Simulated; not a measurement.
# Bands of LiAg

```
Li Ag
1.0
     3.12274    0.00000    0.00000
     0.00000    3.12274    0.00000
     0.00000    0.00000    3.12274
Li Ag
1 1
Direct
  0.50000 0.50000 0.50000
  0.00000 0.00000 0.00000
```

Atom numbers follow the list: Li1, Ag2.

The cell is the one relaxed in the Materials Project (mp-2426), not relaxed further here; entries there can be hypothetical.

Computed with DFT, LDA, all-electron LAPW, scalar-relativistic.

Sampling and basis: a Γ-centred 12×12×12 k mesh, Fermi–Dirac smearing of 0.05 eV, basis error target 1 meV/atom, no spin polarisation.

Points in fractions of the reciprocal vectors of this cell: Γ (0, 0, 0), X (0, 0.5, 0), M (0.5, 0.5, 0), R (0.5, 0.5, 0.5). The path joins them by straight lines in the order Γ–X–M–Γ–R–X–R–M; legs that retrace an earlier one aren't tabulated. Energies are in eV from the Fermi level.

Question: Metal or insulator at this level of theory?

Answer: No gap opens: metallic or semimetallic.

Question: Tabulate bands 7 to 13, counted from the lowest band of the run, along the path.

Answer: 
```
k (1/Å)  point  band 7  band 8  band 9  band 10  band 11  band 12  band 13
   0.00      Γ   -5.47   -5.47   -3.95    -3.95    -3.95     6.87     6.87
   0.25          -5.44   -5.34   -4.04    -4.04    -3.94     5.48     7.24
   0.50          -5.38   -4.69   -4.25    -4.25    -3.92     3.07     8.27
   0.75          -5.31   -4.45   -4.45    -3.90    -3.36     0.67     9.84
   1.01      X   -5.28   -4.52   -4.52    -3.89    -1.66    -1.38    11.59
   1.26          -5.15   -4.71   -4.50    -3.97    -1.59    -1.13     9.66
   1.51          -5.08   -4.53   -4.45    -4.15    -1.34    -0.61     6.66
   1.76          -5.13   -4.40   -4.31    -3.77    -0.71    -0.16     3.94
   2.01      M   -5.08   -4.38   -4.38    -3.45     0.02     0.02     2.45
   2.37          -5.17   -4.35   -4.32    -3.96    -1.96     0.94     4.34
   2.72          -4.84   -4.75   -4.23    -4.17    -4.05     2.93     5.51
   3.08          -5.34   -5.29   -4.13    -4.04    -4.01     5.31     6.33
   3.43      Γ   -5.47   -5.47   -3.95    -3.95    -3.95     6.87     6.87
   3.87          -5.26   -5.26   -4.13    -4.11    -4.11     5.64     5.64
   4.31          -4.79   -4.79   -4.47    -4.47    -3.22     4.27     4.27
   4.74          -5.22   -5.22   -3.81    -3.81     0.32     3.95     3.95
   5.18      R   -5.47   -5.47   -3.42    -3.42     4.36     4.36     4.36
   5.53          -5.34   -5.24   -3.80    -3.58     1.65     2.51     5.30
   5.89          -5.01   -4.75   -4.53    -4.11    -0.62     0.50     7.51
   6.24          -5.08   -4.72   -4.67    -4.05    -1.50    -0.86     9.09
   6.60      X   -5.28   -4.52   -4.52    -3.89    -1.66    -1.38    11.59
   8.02      R   -5.47   -5.47   -3.42    -3.42     4.36     4.36     4.36
   8.27          -5.35   -5.35   -3.69    -3.42     3.18     3.18     3.70
   8.53          -5.01   -5.01   -4.31    -3.43     1.64     1.64     2.96
   8.78          -4.87   -4.59   -4.59    -3.44     0.48     0.48     2.57
   9.03      M   -5.08   -4.38   -4.38    -3.45     0.02     0.02     2.45
```

Cost: the run behind this (2 atoms in its input) took 14 s (wall time) on one thread (processor not recorded). The program was a development build.
